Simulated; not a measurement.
How much do the gradients of H₈PtN₂Cl₆ depend on the method?

Cell: a Materials Project structure (computed, not necessarily an observed phase), atoms as given.

```cif
data_structure
_symmetry_space_group_name_H-M 'P 1'
_symmetry_Int_Tables_number 1
_cell_length_a 7.0796
_cell_length_b 7.0796
_cell_length_c 7.0796
_cell_angle_alpha 60.000
_cell_angle_beta 60.000
_cell_angle_gamma 60.000
_cell_volume 250.91
loop_
_atom_site_label
_atom_site_type_symbol
_atom_site_fract_x
_atom_site_fract_y
_atom_site_fract_z
_atom_site_occupancy
H1 H 0.69045 0.92865 0.69045 1
H2 H 0.30955 0.30955 0.30955 1
H3 H 0.07135 0.30955 0.30955 1
H4 H 0.30955 0.30955 0.07135 1
H5 H 0.92865 0.69045 0.69045 1
H6 H 0.69045 0.69045 0.92865 1
H7 H 0.69045 0.69045 0.69045 1
H8 H 0.30955 0.07135 0.30955 1
Pt9 Pt 0.00000 0.00000 0.00000 1
N10 N 0.75000 0.75000 0.75000 1
N11 N 0.25000 0.25000 0.25000 1
Cl12 Cl 0.76491 0.76491 0.23509 1
Cl13 Cl 0.76491 0.23509 0.76491 1
Cl14 Cl 0.23509 0.76491 0.23509 1
Cl15 Cl 0.23509 0.76491 0.76491 1
Cl16 Cl 0.76491 0.23509 0.23509 1
Cl17 Cl 0.23509 0.23509 0.76491 1
```

Sites (sets of like atoms) are named by element and the number of their first atom in this list.

First run. Level of theory: DFT, PBE, plane waves and PAW, scalar-relativistic, 420 eV cutoff, Γ-centred 5×5×5 k-points, Fermi–Dirac smearing 0.02 eV.

```
site  atom  V_zz (10²¹ V/m²)     η
   H     1              3.04  0.00
  Cl    12              27.9  0.00
```

Second run. The same atoms and settings, except that the functional is r2SCAN and the cutoff is 500 eV.

Task: Given the first result, estimate the second.

Result: 

```tsv
site	atom	V_zz	η	change of V_zz
H	1	2.96	0.00	-0.08
Cl	12	27.3	0.00	-0.61
```

The largest change of V_zz is on Cl, from 27.9 to 27.3. In per cent, |V_zz| changes by -2 on H, -2 on Cl (all sites that start above 0.5). Sites without a gradient aren't listed.

Without spin–orbit coupling the gradients at and beside Pt can be off by some per cent, at some sites by more. The lattice is static: at room temperature ammonium may turn and average the couplings of its hydrogen.
For the second run: The largest force is 0.4 eV/Å, so the atoms aren't at the calculated equilibrium and relaxing them would move these values.

Run times: of two timed runs behind this (inputs of 17 atoms), the shorter took 9.9 s of wall time and the longer 26 s, on one thread of Arm Neoverse V2. Launch command: `dft run input.yaml --threads 1 --pin off --max-ram 2560MiB --backend cpu --events-out ev --progress --plain --runs-dir out`. The hosts were shared, and the program was a development build.
